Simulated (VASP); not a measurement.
**RbCl: single point with PBE**

The system is RbCl.

```
Rb Cl
1.0
     3.74200    0.00000    0.00000
     0.00000    3.74200    0.00000
     0.00000    0.00000    3.74200
Rb Cl
1 1
Direct
  0.00000 0.00000 0.00000
  0.50000 0.50000 0.50000
```

Measurements of this composition are mostly on another form, of space group No. 225.

```yaml
Program: VASP 6.6.1
Task: single point
Functional: PBE
Potentials_or_basis: VASP PAW PBE potentials, release 64 (Rb_sv, Cl)
Cutoff: 520 eV
k_mesh: 7 × 7 × 7
Occupations: fermi-dirac, width 0.02 eV
Spin: no spin polarisation
```

```yaml
Pressure: 5.5 GPa
Band_gap_on_the_k_mesh: 5.77 eV, indirect (least direct gap 5.81 eV)
```

Levels at points of the mesh, in eV from the valence-band top:
| k point | band 6 | band 7 | band 8 | band 9 | band 10 | band 11 |
| --- | --- | --- | --- | --- | --- | --- |
| (0.00, 0.00, 0.00) | -0.03 | -0.03 | -0.03 | 5.77 | 6.11 | 6.11 |

Run time: 21 s on 1 thread of Intel(R) Xeon(R) Platinum 8175M CPU @ 2.50GHz (Skylake/Cascade Lake), with other jobs on the host, peak memory 0.16 GiB.

Caveat: an odd mesh through Γ misses points on the zone boundary, where band edges often lie. Expect the measured gap to be larger: semilocal functionals such as PBE lack the derivative discontinuity.
